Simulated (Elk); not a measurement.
Runs of Elk 11.2.3 (patched build) on RaF2. The structure is cubic, space group Fm-3m (No. 225). The conventional cell has a = 6.368 Å, b = 6.368 Å, c = 6.368 Å, α = 90.00°, β = 90.00°, γ = 90.00°. Ra (site symmetry m-3m) is surrounded by 8 F at 2.76 Å. Around F (site symmetry -43m) lie 4 Ra at 2.76 Å. 

| task | level | potentials or basis | cell | k mesh | smearing | tasks | muffin-tin radii | nempty | fxctype | gmaxrf | rgkmax | gap on the mesh (eV) | V0 of scaled cells (Å³/atom) | B0 (GPa) |
| --- | --- | --- | --- | --- | --- | --- | --- | --- | --- | --- | --- | --- | --- | --- |
| equation of state | PBE | APW+lo converged | as given | 7 × 7 × 7 | fermi-dirac 0.05 eV | - | Ra 2.93, F 1.95 bohr | 8 | - | - | 10 | - | (a) | 48 |
| single point | PBE | APW+lo converged | atoms moved at random, drawn with an rms of 0.05 Å | 7 × 7 × 7 | fermi-dirac 0.05 eV | [0] | F 1.92, Ra 2.88 bohr | 8 | - | - | 10 | 6.08 | - | - |
| equation of state | PBEsol+D4 | APW+lo converged | as given | 7 × 7 × 7 | fermi-dirac 0.05 eV | - | F 1.95, Ra 2.93 bohr | 8 | - | - | 10 | - | 20.84 | (b) |
| single point | PBE | APW+lo | as given | 7 × 7 × 7 | fermi-dirac 0.05 eV | [0] | F 1.95, Ra 2.93 bohr | 8 | - | - | 8 | 6.09 | - | - |
| equation of state | PBEsol | APW+lo converged | as given | 7 × 7 × 7 | fermi-dirac 0.05 eV | - | F 1.95, Ra 2.93 bohr | 8 | - | - | 10 | - | 21.10 | 56 |
| equation of state | BLYP+D4 | APW+lo converged | as given | 6 × 6 × 6 | fermi-dirac 0.05 eV | - | Ra 2.93, F 1.95 bohr | 8 | - | - | 10 | - | 22.25 | 50 |
| equation of state | BLYP+D3 | APW+lo converged | as given | 6 × 6 × 6 | fermi-dirac 0.05 eV | - | Ra 2.93, F 1.95 bohr | 8 | - | - | 10 | - | 22.39 | 47 |
| single point | PBE | APW+lo converged | as given | 7 × 7 × 7 | fermi-dirac 0.05 eV | [0, 33, 43, 53] | F 1.95, Ra 2.93 bohr | 8 | - | - | 10 | 6.09 | - | - |
| equation of state | PBEsol+D3 | APW+lo converged | as given | 7 × 7 × 7 | fermi-dirac 0.05 eV | - | F 1.95, Ra 2.93 bohr | 8 | - | - | 10 | - | 20.85 | 57 |

Alike in all rows: no spin polarisation.

Problem. Estimate the missing entries.

Solution. (a) 22.27; (b) 59.

Caveats: spin-orbit coupling is left out, which moves the levels of the heavy elements; an odd mesh through Γ misses points on the zone boundary, where band edges often lie (some runs).

A k mesh can miss the band edges, and the runs leave out spin-orbit coupling on Ra.

Wall time of the runs with 3 atoms in the input: PBE single point (3 runs), 14 s to 35 min each; BLYP+D4 equation of state, 5.1 min; PBEsol+D4 equation of state, 8.3 min; PBE equation of state, 8.4 min. They ran on 4 threads of various AMD EPYC, Arm Neoverse and Intel Xeon processors. Launch command of the longest: `OMP_NUM_THREADS=4 elk`. This isn't a like-for-like benchmark. The hosts were shared with other jobs.
